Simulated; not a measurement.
A 4-atom cell of CaAlSiH (P3m1) from a materials database, relaxed with r2SCAN in a PAW code. Space group P3m1 (No. 156), trigonal; conventional cell a = 4.128 Å, c = 4.724 Å, 17.43 Å³ an atom. Ca is surrounded by 3 H at 2.42 Å and 6 Si at 3.14–3.58 Å; Al is surrounded by 1 H at 1.73 Å and 3 Si at 2.44 Å; Si is surrounded by 3 Al at 2.44 Å and 6 Ca at 3.14–3.58 Å; H is surrounded by 1 Al at 1.73 Å and 3 Ca at 2.42 Å.

The axes x, y and z are those of this cell:
```xyz
4
Lattice="4.1278 0.0000 0.0000 -2.0639 3.5748 0.0000 0.0000 0.0000 4.7242" Properties=species:S:1:pos:R:3 pbc="T T T"
Ca    0.0000    0.0000    4.7144
Al    2.0639    1.1916    2.1527
Si    0.0000    2.3832    2.6654
H     2.0639    1.1916    0.4198
```

Unstrained: With PBE the valence top lies at A and the conduction bottom at k = (0, 0.456, 0.159), 0.394 eV higher; the smallest vertical gap, at M, is 1.238 eV. r2SCAN gives an indirect gap of 0.633 eV, from A to M; the least direct gap is 1.449 eV at M. The HSE06 gap is indirect, 0.880 eV (A to M), below the direct gap of 1.684 eV at M. Meshes: PBE 12×12×6, r2SCAN 12×12×6, HSE06 6×6×4. Strains are changes of length per length, and xy shears are angles. After each strain the atoms were relaxed again with r2SCAN in this cell and within any symmetry left, so distortions that break it or need a larger cell weren't tested; points keep the names that they have in the unstrained zone. No spin polarisation and no zero-point or thermal motion.

Question: Estimate what isotropic +3.65 % on every length does to the gap.

Answer: PBE: the gap goes from 0.394 to 0.434 eV (+0.040 eV); the edges go from A → (0, 0.456, 0.159) to A → M. r2SCAN: the gap goes from 0.633 to 0.664 eV (+0.031 eV). HSE06: the gap goes from 0.880 to 0.922 eV (+0.042 eV). The r2SCAN energy rises by 37.8 meV an atom.

Question: Apply uniaxial -4.97 % along x, other directions held. How far does the gap move, against the unstrained cell?

Answer: PBE: the gap goes from 0.394 to 0.416 eV (+0.022 eV); the edges go from A → (0, 0.456, 0.159) to A → M. r2SCAN: the gap goes from 0.633 to 0.611 eV (-0.022 eV). HSE06: the gap goes from 0.880 to 0.848 eV (-0.032 eV). The r2SCAN energy rises by 22.8 meV an atom.

Question: Estimate what xy shear, engineering strain (angle) -0.32 % does to the gap.

Answer: PBE: the gap goes from 0.394 to 0.384 eV (-0.010 eV); the edges go from A → (0, 0.456, 0.159) to A → (0.456, 0, -0.161). r2SCAN: the gap goes from 0.633 to 0.627 eV (-0.006 eV). HSE06: the gap goes from 0.880 to 0.874 eV (-0.006 eV). The r2SCAN energy rises by 0.0 meV an atom.

Question: Apply uniaxial +1.15 % along z, other directions held. How far does the gap move, against the unstrained cell?

Answer: PBE: the gap goes from 0.394 to 0.437 eV (+0.043 eV); the edges go from A → (0, 0.456, 0.159) to A → M. r2SCAN: the gap goes from 0.633 to 0.668 eV (+0.035 eV). HSE06: the gap goes from 0.880 to 0.919 eV (+0.039 eV). The r2SCAN energy rises by 0.4 meV an atom.

Coordinates of k points refer to the reciprocal vectors of the primitive cell of the runs.

The meshes of the hybrids are coarse, so their gaps aren't converged to the digits shown.

Wall time of the runs with 4 atoms in the input: PBE single point (5 runs), 2.9 to 11 s each; r2SCAN single point (5 runs), 7.2 to 29 s each; HSE06 single point (5 runs), 31 to 60 s each. They ran on 4 threads of Arm Neoverse V2. Launch command: `dft run input.yaml --threads 4 --pin off --max-ram 4608MiB --backend cpu --events-out ev --progress --plain --runs-dir out`. This isn't a like-for-like benchmark. The hosts were shared, so the times are rough. The program was a development build.
